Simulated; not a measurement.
**Permittivity against band gap in insulators**

Plane-wave DFT, PBEsol, scalar-relativistic PAW potentials, cutoff 420 eV, no spin-orbit coupling; no spin polarisation. Relaxed crystals; ε∞, Born charges and zone-centre modes by linear response, the static permittivity ε0 as ε∞ plus the sum over polar modes (harmonic, 0 K, means of the diagonal; stability checked at Γ only), gaps on the k mesh. A strong mode gives over 5 % of ε0 − ε∞. A star marks a structure that wasn't matched here to a measured phase, so it may never have been made and needn't be stable; unstarred phases aren't always the most stable ones.

| crystal | k mesh | gap (eV) | ε∞ | largest Born charge (e) | lowest strong polar mode (cm⁻¹) |
| --- | --- | --- | --- | --- | --- |
| AlN (P6_3mc) | 12×12×6 | 4.09 | 4.57 | 2.58 | 605 |
| BN (F-43m) | 12×12×12 | 4.30 | 4.63 | 1.90 | 1047 |
| MgO (Fm-3m) | 10×10×10 | 4.62 | 3.25 | 1.98 | 388 |
| Sc₃AlN₄ (P-43m)* | 6×6×6 | 2.47 | 6.38 | 2.99 | 528 |

**Question.** Order these by static permittivity, and say what decides it.

**Answer.** Sc₃AlN₄ (P-43m)* 12.1, MgO (Fm-3m) 10.4, AlN (P6_3mc) 8.7, BN (F-43m) 6.9. The lattice part ε0 − ε∞ is a sum over polar modes of terms that go as (mode charge)²/(Mω² V), with M the moving mass and V the cell volume. Mω² is the mode's spring constant, so weak springs, large Born charges and dense packing raise it. It is largest in MgO (Fm-3m) (7.2), which also has the lowest strong polar mode.

**Question.** How thick may each film be at an equivalent oxide thickness of 1 nm, and which holds back direct tunnelling best?

**Answer.** A film of permittivity κ = ε0 and thickness t has the capacitance of SiO₂ (κ = 3.9) of thickness t × 3.9/κ, so t = κ/3.9 nm: AlN (P6_3mc) 2.2 nm, BN (F-43m) 1.8 nm, MgO (Fm-3m) 2.7 nm, Sc₃AlN₄ (P-43m)* 3.1 nm. The tunnelling current falls as exp(−2t√(2m*Φ)/ħ), so at fixed capacitance the exponent goes as κ√(m*Φ). Band offsets and tunnelling masses weren't computed; with a barrier in proportion to the gap and equal masses the measure is κ√E_g: MgO (Fm-3m) 22, Sc₃AlN₄ (P-43m)* 19, AlN (P6_3mc) 18, BN (F-43m) 14. By it MgO (Fm-3m) leads, ahead of Sc₃AlN₄ (P-43m)*, whose higher κ comes with a smaller gap. A real choice also needs offsets of over 1 eV to both bands of the channel, stability against it, and few traps; Kohn–Sham gaps are too small and ε∞ somewhat too large, and films are often amorphous or of another phase.

Cost: about 16 core-minutes for the runs cited, on Arm Neoverse V2, Arm Neoverse V1, Intel Xeon Platinum 8488C (Sapphire Rapids) (shared hosts).